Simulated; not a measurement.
**Na2Au (I4/mcm): other levels of theory at one geometry**

The task here is to estimate one member of a computed series from the others.

Computed with an electronic-structure code (DFT at several levels, plane waves, PAW, unless a step's input says otherwise).

1 further run of the same task is left out (it didn't finish). Runs told in other sessions of the task aren't counted.

### The starting structure

It takes space group I4/mcm (No. 140, tetragonal). Conventional cell: a = 7.430 Å, b = 7.430 Å, c = 5.623 Å, α = 90.00°, β = 90.00°, γ = 90.00°. Around Na (site symmetry m2m) lie 4 Au at 3.09 Å and 2 Na at 3.25 Å. Au (site symmetry 422) is surrounded by 2 Au at 2.81 Å and 8 Na at 3.09 Å.

As a file:

```
Na Au
1.0
    -3.71492    3.71492    2.81165
     3.71492   -3.71492    2.81165
     3.71492    3.71492   -2.81165
Na Au
4 2
Direct
  0.17256 0.67256 0.84512
  0.67256 0.82744 0.50000
  0.82744 0.32744 0.15488
  0.32744 0.17256 0.50000
  0.75000 0.75000 0.00000
  0.25000 0.25000 0.00000
```

An earlier run at PBE left this cell at 25.868 Å³/atom and 0.00 GPa (6×6×6 mesh), metallic.

Levels to run: PBE+SOC; r²SCAN; PBEsol; LDA; HSE06. Hardware: 4 threads of Arm Neoverse V2, shared host.

Set-up of the first run:

Contents of input.yaml:

```yaml
crystal:
  lattice:
    - [-3.7149195258, 3.7149195258, 2.8116511546]
    - [3.7149195258, -3.7149195258, 2.8116511546]
    - [3.7149195258, 3.7149195258, -2.8116511546]
  atoms:
    - { symbol: Na, position: [0.1725608237, 0.6725608237, 0.8451216473] }
    - { symbol: Na, position: [0.6725608237, 0.8274391763, 0.5] }
    - { symbol: Na, position: [0.8274391763, 0.3274391763, 0.1548783526] }
    - { symbol: Na, position: [0.3274391763, 0.1725608237, 0.5] }
    - { symbol: Au, position: [0.75, 0.75, 0.0] }
    - { symbol: Au, position: [0.25, 0.25, 0.0] }
basis:
  ecutwfc: 420
  ecutrho_ratio: 4
kpoints:
  mp_grid: { grid: [6, 6, 6] }
hamiltonian:
  xc: pbe
scf:
  occupations: { method: gaussian, width: 0.05 }
output:
  forces: true
  stress: true
  eigenvalues: true
  populations: true
  dos: { projected: true, de: 0.02 }
  write_density: true
  write_potential: true
  elf: true
  volumetric_format: npy
magnetization:
  noncollinear: true
  spin_orbit: true
```

Launch:

```sh
$ dft run input.yaml --threads 4 --pin off --max-ram 7168MiB --backend cpu --events-out ev --progress --plain --runs-dir out
```

Steps of the session up to this table: PBE+SOC; r²SCAN; PBEsol; LDA; HSE06.

One of the session's tables, all rows but one given; the rest of the session is left out.

```
  level  pressure (GPa)
    PBE             0.0
    LDA            -3.0
 PBEsol            -1.4
PBE+SOC            -0.3
 r²SCAN               ?
  HSE06            -0.3
```

Estimate the missing values for r²SCAN.

The run gave: pressure (GPa): -1.0. In the column «pressure (GPa)» it lies between PBEsol (-1.4) and PBE+SOC (-0.3).

The pressure runs from -3.0 GPa (LDA) to 0.0 GPa (PBE); a negative pressure means that level wants a smaller cell, a positive one a larger cell. Total energies of different levels have different zeros and can't be compared.

To keep in mind: Warnings in the runs' records: stress scf threshold loose, stress exchange threshold loose, filled band counts differ across k points.

Wall times with 6 atoms in the input: LDA single point, 3.4 s; PBEsol single point, 3.5 s; r2SCAN single point, 8.9 s; PBE single point, 30 s; PBE single point with spin-orbit coupling, 35 s; HSE06 single point, 89 s. They ran on 4 threads of Arm Neoverse V2. Each time covers all that its run computed. The machines were shared, so the times are rough. The program was a development build.
